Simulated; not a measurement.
HfOs: strain energy, fitted

HfOs, Pm-3m, a = 3.261 Å. The structure is a COD entry; whether it is the stable form wasn't checked. The program: PBE, PAW, 420 eV, Γ-centred 14×14×14 mesh on 2 atoms, Gaussian smearing 0.10 eV; no spin polarisation. Series: strain along c alone, the other axes held, atoms fixed by symmetry; x is the strain in per cent. y is the free energy over the unstrained cell, V0 = 17.333 Å³/atom.

```
x (%) y (meV/atom)
 -4.5         49.52
 -3.0         21.35
 -1.5          5.15
  0.0          0.00
  1.5          4.90
  3.0         18.95
  4.5             ?
```

Q: Fit y = c2 x² + c3 x³ to the other rows, turn c2 into a modulus, and predict the missing energy.

A: Least squares on the rows shown. y = 2.2405 x² − 0.045354 x³. In eV per unit strain² c2 is 22.41; this is C33 with relaxed ions (E = ½ C33 V0 ε²): 2 × 22.41 × 160.2 / (17.333) = 414 GPa. At x = 4.5 the fit asked for gives 41.24 meV/atom. The run gave 41.33 meV/atom, so the fit is 0.09 meV/atom too low, a small miss on the scale of the series.

Spin–orbit coupling is left out, which can shift energies with elements as heavy as these.

Timing: 7 of the runs behind this (PBE single point; inputs of 2 atoms) took 5.6 to 16 s of wall time each (median 12 s), on one thread (processor not recorded). Launch command of the longest: `dft run input.yaml --threads 1 --pin off --max-ram 1331MiB --backend cpu --events-out ev --progress --plain --runs-dir out`. The program was a development build.
